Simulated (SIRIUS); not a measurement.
ZrSeS under changes of volume

One of the cells (25.311 Å³/atom); the others are scaled copies at fixed shape and fractional positions:

```
Zr Se S
1.0
     3.75002    0.00000    0.00000
    -1.87501    3.24762    0.00000
     0.00000    0.00000    6.23482
Zr Se S
1 1 1
Direct
  0.00000 0.00000 0.01251
  0.66667 0.33333 0.75338
  0.33333 0.66667 0.23411
```

The cell comes from a database or a generator and needn't be the stable form of this composition.

| Property | Result |
| --- | --- |
| Program | SIRIUS 7.12.0 |
| Functional | LDA |
| Potentials or basis | all-electron FP-LAPW |
| Cutoff | 180 eV |
| Basis | apw+lo standard |
| k mesh | 8 × 8 × 5 |
| Occupations | fermi-dirac, width 0.05 eV |
| Spin | no spin polarisation |

```csv
volume (Å³/atom),energy over the lowest point (meV/atom),gap on the mesh (eV)
23.792,0.00,0.53
24.298,?,?
24.804,6.91,0.59
25.311,18.37,0.61
25.817,34.43,0.63
26.323,54.61,0.65
26.829,78.47,0.67
```

Q: What does the run at 24.298 Å³/atom give?

A: Energy over the lowest point 0.59 meV/atom; gap on the mesh 0.56 eV.

Worked out: A Birch-Murnaghan fit of order 3 (a polynomial in V^(-2/3)) to the other rows has its minimum at 23.99 Å³/atom with B0 = V·E''(V) = 92 GPa and B' = 4.2 at fixed shape and positions, which overstates the stiffness. It gives 0.59 meV/atom at 24.298 Å³/atom, against the run's 0.59. A straight line through the other rows of the gap, of slope 1.14 eV per unit of ln V, gives 0.56 eV, against the run's 0.56.

Energies are extrapolated to zero smearing.

Caveats: an odd mesh through Γ misses points on the zone boundary, where band edges often lie. Spin-orbit coupling on Se, Zr is left out.

Run times: 7 timed runs behind this (LDA equation of state; inputs of 3 atoms) took 2.6 to 3.2 min of wall time each (median 3 min), on one thread of Arm Neoverse V1. The hosts were shared, so the times are rough.
